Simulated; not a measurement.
# WSeS: a single-point run

Aim: a sound single-point run of WSeS. The structure is shown as the input types it.

Program: an electronic-structure code. Level of theory: density functional or hybrid calculation with the settings of its input, plane waves (as first typed). These are calculated values, not measurements.

## 1. Starting point

It takes space group P-3m1 (No. 164, trigonal). The conventional cell has a = 3.233 Å, b = 3.233 Å, c = 12.828 Å, α = 90.00°, β = 90.00°, γ = 120.00°. Around W (site symmetry 3m) lie 3 S at 2.41 Å and 3 Se at 2.52 Å. Se (site symmetry 3m) is surrounded by 3 W at 2.52 Å. Around S (site symmetry 3m) lie 3 W at 2.41 Å.

Coordinates:

```xyz
6
Lattice="3.2334 0.0000 0.0000 -1.6167 2.8002 0.0000 0.0000 0.0000 12.8276" Properties=species:S:1:pos:R:3 pbc="T T T"
W     0.0000    1.8668    3.3323
W     1.6167    0.9334    9.4952
Se    0.0000    1.8668   11.1938
Se    1.6167    0.9334    1.6338
S     1.6167    0.9334    4.8622
S     0.0000    1.8668    7.9653
```

## 2. Input and run

The input, input.yaml:

```yaml
crystal:
  lattice:
    - [3.233431266, 0.0, 0.0]
    - [-1.616715633, 2.8002336177, 0.0]
    - [0.0, 0.0, 12.8275820209]
  atoms:
    - { symbol: W, position: [0.3333333333, 0.6666666667, 0.2597789725] }
    - { symbol: W, position: [0.6666666667, 0.3333333333, 0.7402210275] }
    - { symbol: Se, position: [0.3333333333, 0.6666666667, 0.872637084] }
    - { symbol: Se, position: [0.6666666667, 0.3333333333, 0.127362916] }
    - { symbol: S, position: [0.6666666667, 0.3333333333, 0.3790457416] }
    - { symbol: S, position: [0.3333333333, 0.6666666667, 0.6209542584] }
kpoints:
  mp_grid: { grid: [6, 6, 2] }
hamiltonian:
  xc: r2scan
scf:
  occupations: { method: fixed }
  n_extra_bands: 5
  max_iter: 95
output:
  forces: true
  stress: true
  eigenvalues: true
basis:
  ecutwfc: 120
```

The run is started by

```sh
dft run input.yaml --threads 4 --pin off --max-ram 4608MiB --backend cpu --events-out ev --progress --plain --runs-dir out
```

Q: Will this input give a usable result? If not, why, and what should change?

The program finished normally, with warnings (cutoff below recommended). It gives a largest force of 2.9 eV/Å, which is large; a structure far from rest gives such values too, whatever the setting.

Look at the input: basis.ecutwfc is 120. With so few plane waves the basis is incomplete by a wide margin. The potentials' recommended cutoff is 500 eV.

The test: delete basis.ecutwfc (the default then holds).

Of two timed runs behind this (inputs of 6 atoms), the shorter needed 1.5 s of wall time and the longer 7 s, on 4 threads of Arm Neoverse N1. Of these: r2SCAN single point, 7 s. The hosts were shared, and the program was a development build.
